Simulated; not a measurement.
**Compressing CdAu: a fit and a missing row**

CdAu, Pm-3m, a = 3.317 Å. The structure is a COD entry; whether it is the stable form wasn't checked. The program: PBEsol, PAW, 420 eV, Γ-centred 12×12×12 mesh on 2 atoms, Gaussian smearing 0.10 eV; no spin polarisation. Symmetry fixes shape and atoms, so the cell is only scaled; pressure is positive in compression.

| V (Å³/atom) | P (GPa) |
| --- | --- |
| 16.064 | ? |
| 16.612 | 14.44 |
| 17.159 | 8.65 |
| 17.707 | 3.90 |
| 18.255 | 0.01 |
| 18.802 | -3.16 |
| 19.350 | -5.74 |
| 20.080 | -8.44 |

Q: Take V0 = 18.255 Å³/atom, count pressures from its P0 = 0.01 GPa, fit the third-order Birch–Murnaghan form to the other rows, and predict the missing pressure.

A: With the Eulerian strain f = ½[(V0/V)^(2/3) − 1] and y = (P − P0)/[3f(1 + 2f)^(5/2)], the form is the line y = B0 + 1.5 B0 (B0′ − 4) f. Rows (f, y): 0.03245, 126.7; 0.02107, 123.3; 0.01026, 120.1; -0.00975, 113.8; -0.01905, 110.9; -0.03077, 107.3. Means f = 0.0007017, y = 117.02; Σ(Δf)² = 0.003004, ΣΔfΔy = 0.9251; the slope is their ratio. y = 116.8 + 308.0 f GPa, so B0 = 116.8 GPa and B0′ = 4 + 2 × (308.0)/(3 × 116.8) = 5.76. At V = 16.064, f = 0.04449, y = 130.50 and P = 21.57 GPa. The run gave 21.50 GPa, so the fit is 0.07 GPa too high, a small miss on the scale of the series.

Spin–orbit coupling is left out, which can shift energies with elements as heavy as these.

Wall-clock times with 2 atoms in the input, where recorded: PBEsol single point (7 runs), 2.6 to 4.7 s each; PBEsol cell relaxation, 20 s. They ran on one thread of Arm Neoverse V1 or Arm Neoverse V2. The times give a sense of scale, and aren't a controlled comparison. The hosts were shared, and the program was a development build.
